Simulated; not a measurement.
Geometry optimisation: input, command and trajectory.

```yaml
crystal:
  lattice:
    - [4.5461726965, 0.0, 0.0]
    - [0.0, 2.7763632631, 0.0]
    - [0.0, 0.0, 5.0188472112]
  atoms:
    - { symbol: Mo, position: [0.25, 0.0, 0.1630734753] }
    - { symbol: Mo, position: [0.75, 0.0, 0.8369265247] }
    - { symbol: Pt, position: [0.25, 0.5, 0.6645418836] }
    - { symbol: Pt, position: [0.75, 0.5, 0.3354581164] }
basis:
  ecutwfc: 420
kpoints:
  mp_grid: { grid: [10, 16, 8] }
hamiltonian:
  xc: pbe
scf:
  occupations: { method: gaussian, width: 0.1 }
output:
  forces: true
  stress: true
  eigenvalues: true
relax:
  adjacent_minimum: "off"
  f_tol: 0.01
  max_steps: 30
  cell: { stress_tol: 0.1, fix: [volume] }
```

```bash
dft run input.yaml --threads 1 --pin off --max-ram 2560MiB --backend cpu --events-out ev --progress --plain --runs-dir out
```

These are results of DFT PBE, scalar-relativistic, plane waves, PAW, not measurements.

The volume is held at 1.03 times that of the relaxed cell.

Of 4 frames 3 are shown, positions in Å and forces in eV/Å; the SCF threshold varies from step to step. Steps run on the plane waves of an earlier cell, with a Pulay correction in the pressure. The basis is chosen afresh for the last frame, the zero of the energies, and at times for earlier ones too; energy and pressure step there, also at an unchanged geometry. The mark taken_back stands on steps that the optimiser undid.

```xyz
4
Lattice="4.5462 0.0000 0.0000 0.0000 2.7764 0.0000 0.0000 0.0000 5.0188" Properties=species:S:1:pos:R:3:forces:R:3 pbc="T T T" step=1 free_energy_over_end_meV_per_atom=0.03 pressure_GPa=-7.55
Mo    1.1365    0.0000    0.8184    0.0000    0.0000   -0.0103
Mo    3.4096    0.0000    4.2004    0.0000    0.0000    0.0103
Pt    1.1365    1.3882    3.3352    0.0000    0.0000    0.0253
Pt    3.4096    1.3882    1.6836    0.0000    0.0000   -0.0253
4
Lattice="4.5373 0.0000 0.0000 0.0000 2.7778 0.0000 0.0000 0.0000 5.0260" Properties=species:S:1:pos:R:3:forces:R:3 pbc="T T T" step=2 free_energy_over_end_meV_per_atom=0.04 pressure_GPa=-7.50 taken_back
Mo    1.1343    0.0000    0.8188    0.0000    0.0000   -0.0020
Mo    3.4030    0.0000    4.2072    0.0000    0.0000    0.0020
Pt    1.1343    1.3889    3.3441    0.0000    0.0000   -0.0245
Pt    3.4030    1.3889    1.6820    0.0000    0.0000    0.0245
4
Lattice="4.5419 0.0000 0.0000 0.0000 2.7772 0.0000 0.0000 0.0000 5.0221" Properties=species:S:1:pos:R:3:forces:R:3 pbc="T T T" step=4 free_energy_over_end_meV_per_atom=0.00 pressure_GPa=-7.53
Mo    1.1355    0.0000    0.8180    0.0000    0.0000    0.0021
Mo    3.4064    0.0000    4.2041    0.0000    0.0000   -0.0021
Pt    1.1355    1.3886    3.3392    0.0000    0.0000    0.0022
Pt    3.4064    1.3886    1.6829    0.0000    0.0000   -0.0022
```

The run took 66 s on 1 thread of Intel(R) Xeon(R) Platinum 8559C (Emerald Rapids) (shared host), peak memory 0.77 GiB.

Spin–orbit coupling is left out, which can shift energies with elements as heavy as these.